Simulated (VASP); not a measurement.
# SiO₂: relaxation of the atoms

SiO₂, P1 (no. 1), 6 atoms in the cell. PBEsol; PAW potentials Si, O (PBE set).

What the run is for: geometry.

## Input

INCAR:
```
SYSTEM = SiO2
GGA = PS ; ISMEAR = 0
SIGMA = 0.03 ; LWAVE = .False.
LCHARG = .False. ; ISIF = 2
NSW = 120 ; PREC = Accurate
LASPH = .True. ; LREAL = .False.
ALGO = Normal ; EDIFF = 1E-7
NELM = 120 ; GGA_COMPAT = .False.
IBRION = 2 ; EDIFFG = -0.002
NELMIN = 4 ; ENCUT = 640
EFERMI = MIDGAP ; KPAR = 8
```

KPOINTS:
```
Automatic mesh
0
Gamma
  6 6 6
  0 0 0
```

POSCAR:
```
SiO2
1.0
   -2.4772904627      2.4772904627      3.6556712422
    2.4772904627     -2.4772904627      3.6556712422
    2.4772904627      2.4772904627     -3.6556712422
Si O
2 4
Direct
    0.7605050000      0.2685900000      0.5262560000
    0.0071020000      0.0014070000      0.0089130000
    0.8493350000      0.0317630000      0.6506730000
    0.7989940000      0.1241890000      0.1157540000
    0.9406280000      0.5982540000      0.8089660000
    0.3285150000      0.2023550000      0.3265370000
```

Commands:
```
cat potpaw_PBE.64/Si/POTCAR potpaw_PBE.64/O/POTCAR > POTCAR
mpirun -np 8 vasp_std > vasp.out
```

## Result

- Ionic steps: 47
- SCF steps in all: 328

Ionic steps:

| Step | Energy (eV) | Largest force (eV/A) | SCF steps |
|---|---|---|---|
| 1 | -44.54180 | 16.9822 | 17 |
| 2 | 4.76502 | 146.1418 | 15 |
| 3 | -48.65921 | 4.5316 | 16 |
| 4 | -47.02368 | 15.7638 | 13 |
| 5 | -49.21655 | 1.8154 | 12 |
| 6 | -49.21731 | 1.8173 | 8 |
| 7 | -49.23471 | 2.3109 | 10 |
| 8 | -49.29901 | 0.9381 | 11 |
| 9 | -49.34635 | 1.0498 | 11 |
| 10 | -49.34637 | 1.0724 | 5 |
| 38 | -49.37879 | 0.0099 | 5 |
| 39 | -49.37879 | 0.0114 | 4 |
| 40 | -49.37880 | 0.0071 | 5 |
| 41 | -49.37880 | 0.0096 | 5 |
| 42 | -49.37880 | 0.0047 | 5 |
| 43 | -49.37880 | 0.0027 | 4 |
| 44 | -49.37880 | 0.0028 | 4 |
| 45 | -49.37880 | 0.0025 | 4 |
| 46 | -49.37880 | 0.0033 | 4 |
| 47 | -49.37880 | 0.0020 | 4 |

VASP 6.6.1 took 662 s on 8 cores (Intel Xeon 6975P-C (Granite Rapids)), a shared host.
